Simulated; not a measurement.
Input of a run:

The input input.yaml:

```yaml
crystal:
  lattice:
    - [5.4206002078, 0.0, 0.0]
    - [-1.9380668938, 5.0684057274, 0.0]
    - [-1.7099167322, -2.4858155556, 4.8865885436]
  atoms:
    - { symbol: Zr, position: [0.5, 0.0, 0.0] }
    - { symbol: Zr, position: [0.68253909, 0.81711481, 0.49966408] }
    - { symbol: Zr, position: [0.31746091, 0.18288519, 0.50033592] }
    - { symbol: O, position: [0.32644166, 0.82661231, 0.23044715] }
    - { symbol: O, position: [0.87397444, 0.03165411, 0.2855448] }
    - { symbol: O, position: [0.46459987, 0.62532707, 0.71210682] }
    - { symbol: O, position: [0.12602556, 0.96834589, 0.7144552] }
    - { symbol: O, position: [0.53540013, 0.37467293, 0.28789318] }
    - { symbol: O, position: [0.67355834, 0.17338769, 0.76955285] }
hamiltonian:
  xc: pbe
  pseudopotentials: { kind: paw }
  hubbard: { sites: [{ species: Zr, l: d, u_eff: 5.0 }] }
kpoints:
  mp_grid: { grid: [6, 6, 6] }
  band_path:
    path:
      - [[-0.5, 0.0, 0.0], [0.0, 0.0, 0.0], [0.0, 0.0, 0.5]]
      - [[-0.5, 0.0, 0.5], [0.0, 0.0, 0.0], [0.0, 0.5, -0.5]]
      - [[-0.5, 0.5, -0.5], [0.0, 0.0, 0.0], [0.0, 0.5, 0.0]]
      - [[-0.5, 0.5, 0.0], [0.0, 0.0, 0.0]]
    npoints: 10
scf:
  occupations: { method: fermi_dirac, width: 0.05 }
  n_extra_bands: 22
output:
  forces: true
  stress: true
  eigenvalues: true
  fatbands: false
```

Potentials or basis: built-in PAW.

Run with:

```sh
$ dft run input.yaml --threads 4 --pin off --max-ram 11264MiB --backend cpu --events-out ev --progress --plain --runs-dir out
```

(1) Predict the band gap along the path.

(2) Estimate the band gap on the k mesh.

## Answers

(1) 5.01 eV, indirect (least direct gap 5.14 eV).

(2) 5.01 eV, indirect (least direct gap 5.14 eV).

Time and hardware: the PBE+U band structure behind this (9 atoms in its input) needed 17 s (wall time) on 4 threads of Arm Neoverse V2, with a peak memory of 1.3 GiB. The host was shared, so the time is rough. The program was a development build.
